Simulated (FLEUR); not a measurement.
# TiSe2 (P-3m1) in FLEUR: notebook

The runs below take TiSe2 through band structure, equation of state, with LDA (Perdew-Zunger).

The COD entry that gives the cell may itself be a prediction, so a difference from it is no test against experiment.

Program: FLEUR MaX-R8.1 (patched build s14). These are calculated values, not measurements. Logs are shortened: lines on timing, memory, paths and dates and some standing lists are left out, and cuts for length are marked.

### Step 1. The crystal as given

The structure is trigonal, space group P-3m1 (No. 164). The conventional cell has a = 3.536 Å, b = 3.536 Å, c = 6.004 Å, α = 90.00°, β = 90.00°, γ = 120.00°. Around Se (site symmetry 3m) lie 3 Ti at 2.55 Å. Around Ti (site symmetry -3m) lie 6 Se at 2.55 Å.

### Step 2. Band structure, LDA (Perdew-Zunger)

Input file inp.xml:

```xml
<?xml version="1.0" encoding="UTF-8" standalone="no"?>
<fleurInput fleurInputVersion="0.39">
   <comment>
      TiSe2                                                                                               
   </comment>
   <calculationSetup>
      <cutoffs Kmax="3.86" Gmax="12.0" GmaxXC="12.0" numbands="0"/>
      <scfLoop itmax="60" minDistance="0.00001" maxIterBroyd="15" imix="Anderson" alpha="0.05" precondParam="0.0" spinf="2.0"/>
      <coreElectrons ctail="T" frcor="F" kcrel="0" coretail_lmax="0"/>
      <xcFunctional name="pz" relativisticCorrections="F"/>
      <magnetism jspins="1"/>
      <soc l_soc="F" theta="0.0" phi="0.0" spav="F"/>
      <expertModes spex="0" secvar="F"/>
      <geometryOptimization l_f="F" forcealpha="1.0" forcemix="BFGS" epsdisp="0.00001" epsforce="0.00001"/>
      <ldaU l_linMix="F" mixParam="0.05" spinf="1.0"/>
   </calculationSetup>
   <cell>
      <bzIntegration valenceElectrons="44.0" mode="hist" fermiSmearingEnergy="0.00183747">
         <kPointListSelection listName="default-1"/>
         <!-- k-points included here -->
         <xi:include xmlns:xi="http://www.w3.org/2001/XInclude" href="kpts.xml"> </xi:include>
      </bzIntegration>
      <!-- symmetry operations included here -->
      <xi:include xmlns:xi="http://www.w3.org/2001/XInclude" href="sym.xml"> </xi:include>
      <bulkLattice scale="1.0">
         <bravaisMatrix>
            <row-1>    6.6820715765855994     0.0000000000000000     0.0000000000000000</row-1>
[... 30 lines left out ...]
         <energyParameters s="4" p="4" d="3" f="4"/>
         <lo type="SCLO" l="0" n="3" eDeriv="0"/>
         <lo type="SCLO" l="1" n="3" eDeriv="0"/>
         <lo type="SCLO" l="1" n="3" eDeriv="1"/>
         <lo type="SCLO" l="2" n="3" eDeriv="2"/>
         <lo type="SCLO" l="3" n="4" eDeriv="2"/>
      </species>
   </atomSpecies>
   <atomGroups>
      <atomGroup species="Selenium (Se)">
         <relPos label="                   1">-1.000/3.000 1.000/3.000 -.2552000000</relPos>
         <relPos label="                   2">1.000/3.000 -1.000/3.000 .2552000000</relPos>
         <force calculate="T" relaxXYZ="TTT"/>
      </atomGroup>
      <atomGroup species="Titanium (Ti)">
         <relPos label="                   3">.0000000000 .0000000000 .0000000000</relPos>
         <force calculate="T" relaxXYZ="TTT"/>
      </atomGroup>
   </atomGroups>
   <output dos="F" band="F" slice="F">
      <checks vchk="F" cdinf="F"/>
      <bandDOS minEnergy="-.5*Htr" maxEnergy="0.5*Htr" sigma="0.015" storeEVData="T"/>
      <vacuumDOS vacdos="F" integ="F" star="F" nstars="0" locx1="0.0" locy1="0.0" locx2="0.0" locy2="0.0" nstm="0" tworkf="0.0"/>
      <unfoldingBand unfoldBand="F" supercellX="1" supercellY="1" supercellZ="1"/>
      <plotting iplot="0" polar="F">
         <plot TwoD="T" vec1="  1.0  0.0  0.0" vec2="  0.0  1.0  0.0" vec3="  0.0  0.0  1.0" zero="  0.0  0.0  0.0" file="plot"/>
      </plotting>
      <chargeDensitySlicing numkpt="0" minEigenval="0.0" maxEigenval="0.0" nnne="0" pallst="F"/>
      <specialOutput eonly="F"/>
      <magneticCircularDichroism mcd="F" energyLo="-10.0" energyUp="0.0"/>
   </output>
  <!-- We include the file relax.xml here to enable relaxations (see documentation) -->
  <xi:include xmlns:xi="http://www.w3.org/2001/XInclude" href="relax.xml"> <xi:fallback/> </xi:include>
</fleurInput>
```

Input file crystal.txt:

```
TiSe2
&input cartesian=F /
3.5360000000  0.0000000000  0.0000000000
-1.7680000000  3.0622658278  0.0000000000
0.0000000000  0.0000000000  6.0040000000
1.8897261246
1.0 1.0 1.0

3
34 0.6666666667  0.3333333333  0.7448000000
34 0.3333333333  0.6666666667  0.2552000000
22 0.0000000000  0.0000000000  0.0000000000

&kpt div1=9 div2=9 div3=5 gamma=T /
```

Input file inp.xml (bands):

```
<?xml version="1.0" encoding="UTF-8" standalone="no"?>
<fleurInput fleurInputVersion="0.39">
   <comment>
      TiSe2                                                                                               
   </comment>
   <calculationSetup>
      <cutoffs Kmax="3.86" Gmax="12.0" GmaxXC="12.0" numbands="0"/>
      <scfLoop itmax="60" minDistance="0.00001" maxIterBroyd="15" imix="Anderson" alpha="0.05" precondParam="0.0" spinf="2.0"/>
      <coreElectrons ctail="T" frcor="F" kcrel="0" coretail_lmax="0"/>
      <xcFunctional name="pz" relativisticCorrections="F"/>
      <magnetism jspins="1"/>
      <soc l_soc="F" theta="0.0" phi="0.0" spav="F"/>
      <expertModes spex="0" secvar="F"/>
      <geometryOptimization l_f="F" forcealpha="1.0" forcemix="BFGS" epsdisp="0.00001" epsforce="0.00001"/>
      <ldaU l_linMix="F" mixParam="0.05" spinf="1.0"/>
   </calculationSetup>
   <cell>
      <bzIntegration valenceElectrons="44.0" mode="hist" fermiSmearingEnergy="0.00183747">
         <kPointListSelection listName="path-1"/>
         <!-- k-points included here -->
         <xi:include xmlns:xi="http://www.w3.org/2001/XInclude" href="kpts.xml"> </xi:include>
      </bzIntegration>
      <!-- symmetry operations included here -->
      <xi:include xmlns:xi="http://www.w3.org/2001/XInclude" href="sym.xml"> </xi:include>
      <bulkLattice scale="1.0">
         <bravaisMatrix>
[... 31 lines left out ...]
         <energyParameters s="4" p="4" d="3" f="4"/>
         <lo type="SCLO" l="0" n="3" eDeriv="0"/>
         <lo type="SCLO" l="1" n="3" eDeriv="0"/>
         <lo type="SCLO" l="1" n="3" eDeriv="1"/>
         <lo type="SCLO" l="2" n="3" eDeriv="2"/>
         <lo type="SCLO" l="3" n="4" eDeriv="2"/>
      </species>
   </atomSpecies>
   <atomGroups>
      <atomGroup species="Selenium (Se)">
         <relPos label="                   1">-1.000/3.000 1.000/3.000 -.2552000000</relPos>
         <relPos label="                   2">1.000/3.000 -1.000/3.000 .2552000000</relPos>
         <force calculate="T" relaxXYZ="TTT"/>
      </atomGroup>
      <atomGroup species="Titanium (Ti)">
         <relPos label="                   3">.0000000000 .0000000000 .0000000000</relPos>
         <force calculate="T" relaxXYZ="TTT"/>
      </atomGroup>
   </atomGroups>
   <output dos="F" band="T" slice="F">
      <checks vchk="F" cdinf="F"/>
      <bandDOS minEnergy="-.5*Htr" maxEnergy="0.5*Htr" sigma="0.015" storeEVData="T"/>
      <vacuumDOS vacdos="F" integ="F" star="F" nstars="0" locx1="0.0" locy1="0.0" locx2="0.0" locy2="0.0" nstm="0" tworkf="0.0"/>
      <unfoldingBand unfoldBand="F" supercellX="1" supercellY="1" supercellZ="1"/>
      <plotting iplot="0" polar="F">
         <plot TwoD="T" vec1="  1.0  0.0  0.0" vec2="  0.0  1.0  0.0" vec3="  0.0  0.0  1.0" zero="  0.0  0.0  0.0" file="plot"/>
      </plotting>
      <chargeDensitySlicing numkpt="0" minEigenval="0.0" maxEigenval="0.0" nnne="0" pallst="F"/>
      <specialOutput eonly="F"/>
      <magneticCircularDichroism mcd="F" energyLo="-10.0" energyUp="0.0"/>
   </output>
  <!-- We include the file relax.xml here to enable relaxations (see documentation) -->
  <xi:include xmlns:xi="http://www.w3.org/2001/XInclude" href="relax.xml"> <xi:fallback/> </xi:include>
</fleurInput>
```

Potentials or basis: all-electron, FLAPW.

Launch:

```
> inpgen -f crystal.txt -profile fastHighL
> # inp.xml edited to the form shown
> fleur
> fleur   # second run, on inp.xml (bands)
```

What it wrote:

```text
Welcome to FLEUR        (www.flapw.de)
      MaX-Release 8.1          (www.max-centre.eu)

 ========== k-point set info ==========
 Selected k-point list: default-1
 k-point list type: mesh
 9 x 9 x 5
 Number of k points: 50

 ------------Calculation Setup---------------------------
 Number of OMP-threads    :            1
 Number of basis functions:          539
 Approximate size of matrices (H+S) per k-point:         0.004 GB
 --------------------------------------------------------
 Iteration:     1   Distance:       7.75691893 me/bohr^3
 Iteration:     2   Distance:       6.99661283 me/bohr^3
 Iteration:     3   Distance:       3.40983889 me/bohr^3
 Iteration:     4   Distance:       1.74519658 me/bohr^3
 Iteration:     5   Distance:       1.46134386 me/bohr^3
 Iteration:     6   Distance:       0.46218543 me/bohr^3
 Iteration:     7   Distance:       0.12602331 me/bohr^3
 Iteration:     8   Distance:       0.08779085 me/bohr^3
 Iteration:     9   Distance:       0.01413540 me/bohr^3
 Iteration:    10   Distance:       0.01538299 me/bohr^3
 Iteration:    11   Distance:       0.00255703 me/bohr^3
 Iteration:    12   Distance:       0.00164874 me/bohr^3
 Iteration:    13   Distance:       0.00040379 me/bohr^3
 Iteration:    14   Distance:       0.00008490 me/bohr^3
 Iteration:    15   Distance:       0.00002880 me/bohr^3
 Iteration:    16   Distance:       0.00002700 me/bohr^3
 Iteration:    17   Distance:       0.00000847 me/bohr^3

 ********************************************************************
 Run finished successfully
 Stop message:
   all done
 ********************************************************************
```

output (bands):

```text
Welcome to FLEUR        (www.flapw.de)
      MaX-Release 8.1          (www.max-centre.eu)

 ========== k-point set info ==========
 Selected k-point list: path-1
 k-point list type: path
 Number of k points: 60

 ------------Calculation Setup---------------------------
 Number of OMP-threads    :            1
 Number of basis functions:          543
 Approximate size of matrices (H+S) per k-point:         0.004 GB
 --------------------------------------------------------
 Fermi energy correction for metals:
 Fermi energy in bands.* files may not be consistent with last density.
 Please correct it manually (e.g. in band.gnu file).

 Note: Band structure data (together with different weights) is also stored in the banddos.hdf file.
       A convenient way of extracting and plotting the data from that file is by making use of the

 ********************************************************************
 Run finished successfully
 Stop message:
   Charge density postprocessing done.
 ********************************************************************
```

out.xml (last iteration):

```text
<iteration numberForCurrentRun="   17" overallNumber="   17">
         <energyParameters units="Htr">
            <atomicEP atomType="1" spin="1" branch="4s" branchLowest="-7.36" branchHighest="0.41" value="-0.2625827276"/>
            <atomicEP atomType="1" spin="1" branch="4p" branchLowest="-5.16" branchHighest="1.12" value="0.0655063734"/>
            <atomicEP atomType="1" spin="1" branch="4d" branchLowest="-1.50" branchHighest="2.35" value="0.3200884350"/>
            <atomicEP atomType="1" spin="1" branch="4f" branchLowest="-9.99" branchHighest="3.29" value="0.4851505667"/>
            <loAtomicEP atomType="1" spin="1" branch="3d" branchLowest="-9.99" branchHighest="-1.50" value="-1.5121927671"/>
            <loAtomicEP atomType="1" spin="1" branch="4s" branchLowest="-7.36" branchHighest="0.41" value="-0.2625827276"/>
            <loAtomicEP atomType="1" spin="1" branch="4p" branchLowest="-5.16" branchHighest="1.12" value="0.0627159410"/>
            <loAtomicEP atomType="1" spin="1" branch="4f" branchLowest="-9.99" branchHighest="3.29" value="0.4851492434"/>
            <atomicEP atomType="2" spin="1" branch="4s" branchLowest="-1.81" branchHighest="2.63" value="0.0580860285"/>
            <atomicEP atomType="2" spin="1" branch="4p" branchLowest="-0.91" branchHighest="3.15" value="0.1673165791"/>
            <atomicEP atomType="2" spin="1" branch="3d" branchLowest="-9.99" branchHighest="0.52" value="0.1927488777"/>
            <atomicEP atomType="2" spin="1" branch="4f" branchLowest="-9.99" branchHighest="3.34" value="0.4495209157"/>
            <loAtomicEP atomType="2" spin="1" branch="3s" branchLowest="-19.26" branchHighest="-1.81" value="-1.8656738671"/>
            <loAtomicEP atomType="2" spin="1" branch="3p" branchLowest="-15.90" branchHighest="-0.91" value="-1.0049360906"/>
            <loAtomicEP atomType="2" spin="1" branch="3p" branchLowest="-15.90" branchHighest="-0.91" value="-1.0049360906"/>
            <loAtomicEP atomType="2" spin="1" branch="3d" branchLowest="-9.99" branchHighest="0.52" value="0.1923517665"/>
            <loAtomicEP atomType="2" spin="1" branch="4f" branchLowest="-9.99" branchHighest="3.34" value="0.4495195975"/>
         </energyParameters>
         <eigenvalues>
            <eigenvaluesAt spin="1" ikpt="1" k_x="0.00000000" k_y="0.00000000" k_z="0.00000000">
                      -1.8656026954       -1.5121739001       -1.5121739001       -1.5121480733       -1.5121480733
                      -1.5118508060       -1.5118508060       -1.5118456003       -1.5118456003       -1.5116813187
                      -1.5116533762       -1.0035688046       -1.0030389288       -1.0030389288       -0.2855457402
                      -0.2331282994        0.0311486513        0.1439471811        0.1439471811        0.2359337897
                       0.2440020195        0.2440020195        0.2464953594        0.2464953594        0.2501923975
                       0.3508695991        0.3508695991        0.4335031865        0.4341890303        0.5736672666
[... 32 lines left out ...]
         <FermiEnergy value="0.2270860410" units="Htr"/>
         <valenceDensity>
            <mtCharges spin="1">
               <mtCharge atomType="1" total="14.0148028" s="1.5181321" p="2.4624089" d="10.0283005" f="0.0047523"/>
               <mtCharge atomType="2" total="9.9630997" s="2.1402947" p="6.0749895" d="1.7255032" f="0.0191305"/>
            </mtCharges>
            <spinDependentCharge spin="1" total="44.0000000" interstitial="6.0072946" mtSpheres="37.9927054"/>
            <totalCharge value="44.0000000000"/>
         </valenceDensity>
         <coreStates atomType="     1" atomicNumber=" 34" spin="1" kinEnergy="   2275.2479986860" eigValSum="  -1387.7771624567" lostElectrons=" 0.000182">
            <state n="1" l="0" j="0.5" energy="-458.1634694796" weight="1.0000000000"/>
            <state n="2" l="0" j="0.5" energy="-58.4943703172" weight="1.0000000000"/>
            <state n="2" l="1" j="0.5" energy="-52.4817864715" weight="1.0000000000"/>
            <state n="2" l="1" j="1.5" energy="-50.9501903868" weight="2.0000000000"/>
            <state n="3" l="0" j="0.5" energy="-7.3625266025" weight="1.0000000000"/>
            <state n="3" l="1" j="0.5" energy="-5.3061252913" weight="1.0000000000"/>
            <state n="3" l="1" j="1.5" energy="-5.0899611463" weight="2.0000000000"/>
         </coreStates>
         <coreStates atomType="     2" atomicNumber=" 22" spin="1" kinEnergy="    790.3644343666" eigValSum="   -489.9412115698" lostElectrons=" 0.000000">
            <state n="1" l="0" j="0.5" energy="-178.0087518941" weight="1.0000000000"/>
            <state n="2" l="0" j="0.5" energy="-19.2626663323" weight="1.0000000000"/>
            <state n="2" l="1" j="0.5" energy="-16.0407418644" weight="1.0000000000"/>
            <state n="2" l="1" j="1.5" energy="-15.8292228470" weight="2.0000000000"/>
         </coreStates>
         <allElectronCharges>
            <spinDependentCharge spin="1" total="90.0000000" interstitial="6.0076584" mtSpheres="83.9923416"/>
            <totalCharge value="89.9999999919"/>
         </allElectronCharges>
         <totalEnergy                                    value="    -5706.2993659069" units="Htr">
            <sumOfEigenvalues                            value="    -3304.9026868872">
               <coreElectrons value="-3265.4955364833"/>
               <valenceElectrons value="-39.4071504039"/>
            </sumOfEigenvalues>
            <densityCoulombPotentialIntegral value="-8854.9936863387"/>
            <densityEffectivePotentialIntegral value="-9133.1705354659"/>
            <chargeDenXCDenIntegral value="-210.0290494939"/>
            <FockExchangeEnergyValence value="0.0000000000"/>
            <FockExchangeEnergyCore value="0.0000000000"/>
            <atomTypeDependentContributions atomType="1">
               <electronNucleiInteractionDifferentMTs value="5842.0712860832"/>
               <MadelungTerm value="-36.3919968047"/>
            </atomTypeDependentContributions>
            <atomTypeDependentContributions atomType="2">
               <electronNucleiInteractionDifferentMTs value="1007.4325964880"/>
               <MadelungTerm value="-11.1454424464"/>
            </atomTypeDependentContributions>
            <tkbTimesEntropy value="0.0002370641"/>
            <freeEnergy value="-5706.2996029710"/>
            <extrapolationTo0K value="-5706.2994844389"/>
         </totalEnergy>
         <densityConvergence units="me/bohr^3">
            <chargeDensity spin="1" distance="0.0000084691"/>
         </densityConvergence>
      </iteration>
```

Wall time 42 s (1 thread of Intel Xeon 6975P-C (Granite Rapids), shared host); peak memory 0.06 GiB.

Results:

```
Free energy                                           : -155276.3225 eV
Band gap along the path                               : none (metal or under the smearing width)
Valence electrons inside the program's atomic spheres : Se 14.01; Ti 9.96 (radii Se 2.23, Ti 2.23 bohr)
```

Levels at the corners of the path, in eV from the Fermi level:
| point | band 19 | band 20 | band 21 | band 22 | band 23 | band 24 | band 25 | band 26 |
| --- | --- | --- | --- | --- | --- | --- | --- | --- |
| Γ | -2.26 | 0.24 | 0.46 | 0.46 | 0.53 | 0.53 | 0.63 | 3.37 |
| M | -2.73 | -2.66 | -2.23 | -1.33 | 0.09 | 1.35 | 1.73 | 3.23 |
| K | -3.91 | -2.53 | -2.53 | -2.32 | 1.08 | 1.63 | 1.63 | 2.62 |
| Γ | -2.26 | 0.24 | 0.46 | 0.46 | 0.53 | 0.53 | 0.63 | 3.37 |
| A | -2.21 | -2.21 | 0.31 | 0.31 | 0.44 | 0.44 | 1.21 | 3.70 |
| L | -2.66 | -2.45 | -1.15 | -0.93 | -0.17 | 1.35 | 1.70 | 3.15 |
| H | -3.76 | -3.09 | -2.02 | -2.02 | 1.09 | 1.25 | 1.25 | 3.47 |
| A | -2.21 | -2.21 | 0.31 | 0.31 | 0.44 | 0.44 | 1.21 | 3.70 |
| L | -2.66 | -2.45 | -1.15 | -0.93 | -0.17 | 1.35 | 1.70 | 3.15 |
| M | -2.73 | -2.66 | -2.23 | -1.33 | 0.09 | 1.35 | 1.73 | 3.23 |
| K | -3.91 | -2.53 | -2.53 | -2.32 | 1.08 | 1.63 | 1.63 | 2.62 |
| H | -3.76 | -3.09 | -2.02 | -2.02 | 1.09 | 1.25 | 1.25 | 3.47 |

Core levels (eV from the Fermi level):
```csv
atom,levels
1 Se,"1s1/2 -12473.4, 2s1/2 -1597.9, 2p1/2 -1434.3, 2p3/2 -1392.6, 3s1/2 -206.5, 3p1/2 -150.6, 3p3/2 -144.7"
2 Se,"1s1/2 -12473.4, 2s1/2 -1597.9, 2p1/2 -1434.3, 2p3/2 -1392.6, 3s1/2 -206.5, 3p1/2 -150.6, 3p3/2 -144.7"
3 Ti,"1s1/2 -4850.0, 2s1/2 -530.3, 2p1/2 -442.7, 2p3/2 -436.9"
```

(Part 1 of 2 ends here.)
